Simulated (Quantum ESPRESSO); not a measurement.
**CdO: equation of state with PBEsol**

CdO:

```
Cd O
1.0
     3.64389    0.00000    0.00000
    -1.82195    3.15571    0.00000
     0.00000    0.00000    5.72849
Cd O
2 2
Direct
  0.33333 0.66667 0.99866
  0.66667 0.33333 0.49866
  0.33333 0.66667 0.38624
  0.66667 0.33333 0.88624
```

Measurements of this composition are mostly on another form, of space group No. 225.

```yaml
Program: Quantum ESPRESSO 7.5
Task: equation of state
Functional: PBEsol
Potentials_or_basis: GBRV 1.5 PBEsol
Cutoff: 612 eV
Density_cutoff: 4898 eV
k_mesh: 8 × 8 × 5
Occupations: fermi-dirac, width 0.05 eV
Spin: no spin polarisation
Mixing_beta: 0.5
Most_SCF_iterations: 120
SCF_threshold: 8e-10 Ry
```

```yaml
Equilibrium_volume: 16.25 Å³/atom
Bulk_modulus_at_fixed_shape_and_positions: 105 GPa
Pressure_derivative_of_the_bulk_modulus: 4.7
```

Energy against volume, from the lowest point:
| volume (Å³/atom) | energy (meV/atom) |
| --- | --- |
| 15.480 | 12.89 |
| 15.809 | 3.89 |
| 16.139 | 0.00 |
| 16.468 | 0.69 |
| 16.797 | 5.44 |
| 17.127 | 13.81 |
| 17.456 | 25.42 |

All runs of the series together: 2.3 min on 2 threads of Arm Neoverse V1, on a shared host.

Caveat: the cell was scaled at fixed shape and fractional positions, which overstates the stiffness of a crystal with free parameters, most of all of layers and chains.
